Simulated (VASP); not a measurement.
A run of VASP 6.6.1:

Contents of INCAR:

```
PREC = Accurate
ENCUT = 520
EDIFF = 1E-7
ISMEAR = -1
SIGMA = 0.05
LREAL = Auto
LASPH = True
NELM = 80
ALGO = Fast
ISIF = 2
LWAVE = False
LCHARG = False
GGA = PE
NBANDS = 64
```

Contents of KPOINTS:

```
Automatic mesh
0
Gamma
  2 2 2
```

Contents of POSCAR:

```
Ca8H15
1.0
    6.0626370000      0.0000000000      0.0000000000
    0.0000000000      7.3166820000      0.0000000000
    0.0000000000      0.0000000000      6.9401030000
Ca H
8 15
Direct
    0.2208509268      0.1252159107      0.3873157214
    0.2468838230      0.3785940130      0.9016248030
    0.7613498878      0.1251924028      0.1003797782
    0.7363158969      0.3863904431      0.6127001285
    0.2602088827      0.6252223344      0.3953924027
    0.2468674935      0.8717873758      0.9016304225
    0.7694671477      0.6251936329      0.1150047773
    0.7362852171      0.8640721300      0.6127116557
    0.1375130987      0.1252044301      0.0692956574
    0.3498311048      0.3634478033      0.5753320952
    0.8766728076      0.1252228811      0.5279047011
    0.8621004358      0.3745111514      0.9228570527
    0.4801928600      0.3648843834      0.1839278178
    0.5208728479      0.1251522206      0.8346148465
    0.9728908394      0.3945735239      0.3153575675
    0.1519802357      0.6251887126      0.0753667489
    0.3498053735      0.8869714442      0.5753328157
    0.6354531865      0.6252196009      0.4272762234
    0.8620895495      0.8758766610      0.9228645454
    0.0230449225      0.6252133139      0.6729028373
    0.4801145112      0.8854822445      0.1839572122
    0.5258355399      0.6251846124      0.8269646718
    0.9728570257      0.8558789353      0.3153366744
```

Potentials or basis: VASP PAW PBE potentials, release 64 (Ca_sv, H).

Launch:

```sh
$ cat potpaw_PBE.64/Ca_sv/POTCAR potpaw_PBE.64/H/POTCAR > POTCAR
$ mpirun -np 1 vasp_std > vasp.out
```

Hardware: 1 thread of Intel(R) Xeon(R) Platinum 8259CL CPU @ 2.50GHz (Skylake/Cascade Lake) (shared host).

Task: Estimate the wall time of this run.

Result: It took 8.8 min on 1 thread of Intel(R) Xeon(R) Platinum 8259CL CPU @ 2.50GHz (Skylake/Cascade Lake), on a shared host, peak memory 0.41 GiB. Counts: scf iterations 31, k points 8.
